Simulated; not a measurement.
## Cd2Hg: convergence with ecutfock ratio

Input of the first run (ecutfock ratio 1); the others differ in this setting and in those tied to it:

File input.yaml:

```yaml
crystal:
  lattice:
    - [-2.0090242229, 2.0090242229, 4.2908676825]
    - [2.0090242229, -2.0090242229, 4.2908676825]
    - [2.0090242229, 2.0090242229, -4.2908676825]
  atoms:
    - { symbol: Hg, position: [0.0, 0.0, 0.0] }
    - { symbol: Cd, position: [0.66578989, 0.66578989, 0.0] }
    - { symbol: Cd, position: [0.33421011, 0.33421011, 0.0] }
hamiltonian:
  xc: hse06
  pseudopotentials: { kind: paw }
kpoints:
  mp_grid: { grid: [5, 5, 5] }
scf:
  occupations: { method: fermi_dirac, width: 0.1 }
  exx: { ecutfock_ratio: 1 }
output:
  forces: true
  stress: true
  eigenvalues: true
```

Potentials or basis: built-in PAW.

Launch:

```bash
$ dft run input.yaml --threads 2 --pin off --max-ram 5632MiB --backend cpu --events-out ev --progress --plain --runs-dir out
```

The cell comes from a database or a generator and needn't be the stable form of this composition.

Hardware: 2 threads of Intel(R) Xeon(R) Platinum 8488C (Sapphire Rapids), on a shared host.

```
ecutfock ratio  energy less the tightest run, at zero smearing (meV/atom)  SCF cycles  CPU time (s)  peak memory (GiB)
             1                                                      83.02          21            52                1.4
             2                                                       0.02          22            62                1.7
             3                                                       0.00          22            68                1.9
             4                                                       0.00          22            69                1.9
```

Against the tightest run, the energy stays within 1 meV/atom from 2 on. The tightest run that finished is the yardstick and may itself not be fully converged.

Caveat, for the tightest run too: the k mesh is coarse (spacing up to 0.44 Å⁻¹), so the values aren't converged, least of all with exact exchange. Spin-orbit coupling is left out, which matters for the levels of Hg.
